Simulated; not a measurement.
**FeRh under pressure: fit and missing row**

FeRh, Pm-3m, a = 2.966 Å. The structure is a Materials Project entry; whether it is the stable form wasn't checked. The program: PBEsol, PAW, 420 eV, Γ-centred 14×14×14 mesh on 2 atoms, Gaussian smearing 0.10 eV; collinear spin, largest moment 3.2 μB. Cell and atoms are relaxed at each pressure, and no other structure is tried, so the rows at high pressure may lie past a change of phase.

| V (Å³/atom) | P (GPa) |
| --- | --- |
| ? | 90.00 |
| 10.990 | 50.00 |
| 11.877 | 24.99 |
| 12.430 | 11.96 |
| 12.818 | 4.04 |
| 12.985 | 1.00 |
| 13.043 | 0.00 |
| 13.102 | -1.00 |

Take V0 = 13.043 Å³/atom, fit the third-order Birch–Murnaghan form to the other rows, and predict the missing volume.

With the Eulerian strain f = ½[(V0/V)^(2/3) − 1] and y = P/[3f(1 + 2f)^(5/2)], the form is the line y = B0 + 1.5 B0 (B0′ − 4) f. Rows (f, y): 0.06048, 207.1; 0.03221, 221.2; 0.01631, 225.6; 0.00583, 224.4; 0.00149, 222.1; -0.00150, 223.9. Means f = 0.01914, y = 220.72; Σ(Δf)² = 0.002803, ΣΔfΔy = -0.7096; the slope is their ratio. y = 225.6 − 253.2 f GPa, so B0 = 225.6 GPa and B0′ = 4 + 2 × (-253.2)/(3 × 225.6) = 3.25. P = 90.00 GPa is met at f = 0.09606 (y = 201.28), so V = V0 (1 + 2f)^(−3/2) = 10.021 Å³/atom. The run gave 10.061 Å³/atom, so the fit is 0.040 Å³/atom too low, 1.3 % of the span of the series, against an rms of 0.012 Å³/atom on the fitted rows. The row lies outside the fitted range. A fourth-order term fitted to the same rows gives P = 75.38 GPa at this row's volume (the line 88.10, the run 90.00), no gain. With a term in f² added B0′ becomes 4.61, so this figure hangs on the form.


Only parallel moments were tried here. The mesh isn't the same in all rows (14×14×14, 16×16×16). The moments are parallel here; the real alloy orders antiferromagnetically, with another cell and stiffness.

Run times: 8 of the runs behind this (inputs of 2 atoms) took 7.5 to 17 s of wall time each (median 13 s), on one thread (processor not recorded). For example: PBEsol cell relaxation, 16 s. The program was a development build.
